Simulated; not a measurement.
**LaSe under changes of volume**

One of the cells (27.818 Å³/atom); the others are scaled copies at fixed shape and fractional positions:

```
La Se
1.0
     0.00000    3.03000    3.03000
     3.03000    0.00000    3.03000
     3.03000    3.03000    0.00000
La Se
1 1
Direct
  0.00000 0.00000 0.00000
  0.50000 0.50000 0.50000
```

- Program: an electronic-structure code
- Functional: PBE
- Dispersion: D3(BJ)
- Potentials or basis: all-electron LAPW, scalar-relativistic
- Cutoff: 173 eV (chosen from the basis error)
- Basis error allowed: 0.001 eV/atom
- k mesh: 8 × 8 × 8
- Occupations: fermi-dirac, width 0.025 eV
- Spin: collinear spin, random start
- Starting moments: [1.0, 0.0] μB
- Fixed moment: 1 μB

```tsv
volume (Å³/atom)	energy over the lowest point (meV/atom)	pressure (GPa)
26.149	36.26	6.2
26.705	?	?
27.262	6.64	2.5
27.818	0.75	0.9
28.374	0.00	-0.5
28.931	3.84	-1.7
29.487	11.77	-2.8
```

Task: What does the run at 26.705 Å³/atom give?

Result: Energy over the lowest point 18.25 meV/atom; pressure 4.2 GPa.

Worked out: A Birch-Murnaghan fit of order 3 (a polynomial in V^(-2/3)) to the other rows has its minimum at 28.18 Å³/atom with B0 = V·E''(V) = 69 GPa and B' = 4.6. It gives 18.26 meV/atom at 26.705 Å³/atom, against the run's 18.25, and -dE/dV = 4.2 GPa, against 4.2.

Energies are extrapolated to zero smearing.

Caveats: the total moment is fixed, so each spin has its own Fermi level.

Cost: 7 timed runs behind this (PBE+D3(BJ) single point; inputs of 2 atoms) took 11 to 12 s of wall time each (median 11 s), on 2 threads of Arm Neoverse V1. Launch command: `dft run input.yaml --threads 2 --pin off --max-ram 6144MiB --backend cpu --events-out ev --progress --plain --runs-dir out`. The hosts were shared, so the times are rough. The program was a development build.
